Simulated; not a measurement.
The calculation used an electronic-structure code, DFT PBE, scalar-relativistic, plane waves, PAW. Cutoff 420 eV, Γ-centred meshes of about 0.25 Å⁻¹ or finer for metals and 0.3 Å⁻¹ for insulators (2π included), Gaussian smearing. No spin polarisation. Cell and atoms relax within the symmetry of the start, first on a coarse mesh.

One candidate of a structure search for BaTe was built on the sites of a database cell of YGa (Cmcm), with a guessed size:

```
Ba Te
1.0
     2.56355   -6.47143    0.00000
     2.56355    6.47143    0.00000
     0.00000    0.00000    4.85417
Ba Te
2 2
Direct
  0.86200 0.13800 0.25000
  0.13800 0.86200 0.75000
  0.58300 0.41700 0.25000
  0.41700 0.58300 0.75000
```

Q: Where does the relaxation end?

A: It goes from Cmcm at 40.3 Å³/atom to Cmcm at 41.2 Å³/atom. Conventional cell: a = 4.556 Å, b = 13.354 Å, c = 5.418 Å. Ba is surrounded by 5 Te at 3.47–3.54 Å and 2 Te at 3.93 Å; Te is surrounded by 5 Ba at 3.47–3.54 Å and 2 Ba at 3.93 Å.

Space group Cmcm (No. 63). a = 4.556 Å, b = 13.354 Å, c = 5.418 Å, α = 90.00°, β = 90.00°, γ = 90.00°
```tsv
atom	site	symmetry	x	y	z
Ba	4c	m2m	0.5000	0.6205	0.2500
Te	4c	m2m	0.5000	0.8804	0.2500
```

Q: Compare it with the best structure found for BaTe at this level.

A: It lies 111 meV/atom above the lowest cell, into which a cell as deposited in COD also relaxes. That cell is of the rock salt type. Space group Fm-3m (No. 225), cubic, a = 7.067 Å. Ba has 6 Te at 3.53 Å; Te has 6 Ba at 3.53 Å. Counting Te atoms around Ba (those within 1.25 times the shortest such distance or 1.15 times the sum of covalent radii, 1.27 where that leaves under three; a plus sign parts nearer from farther groups), the guess's end has Ba 5+2 and the lowest cell has Ba 6. The lowest cell has 44.1 Å³/atom and a gap of 1.66 eV on its mesh, against a gap of 1.36 eV for the guess's end.

These runs have no spin–orbit coupling, which can matter for Te. Kohn–Sham gaps at this level usually fall short of measured ones. The missing spin–orbit coupling can work the other way here. The guess's end is held by its symmetry and can be a saddle point. Forms with larger cells weren't tried and may lie lower. Some structure types and database cells were kept out of the candidates from the start, so a known form may be missing.

Timing: 7 of the runs behind this (PBE cell relaxation; inputs of 2 to 4 atoms) took 7 s to 2.3 min of wall time each (median 16 s), on one thread of Intel Xeon Platinum 8259CL (Skylake/Cascade Lake). Launch command: `dft run input.yaml --threads 1 --pin off --max-ram 2560MiB --backend cpu --events-out ev --progress --plain --runs-dir out`. The hosts were shared with other jobs. The program was a development build.
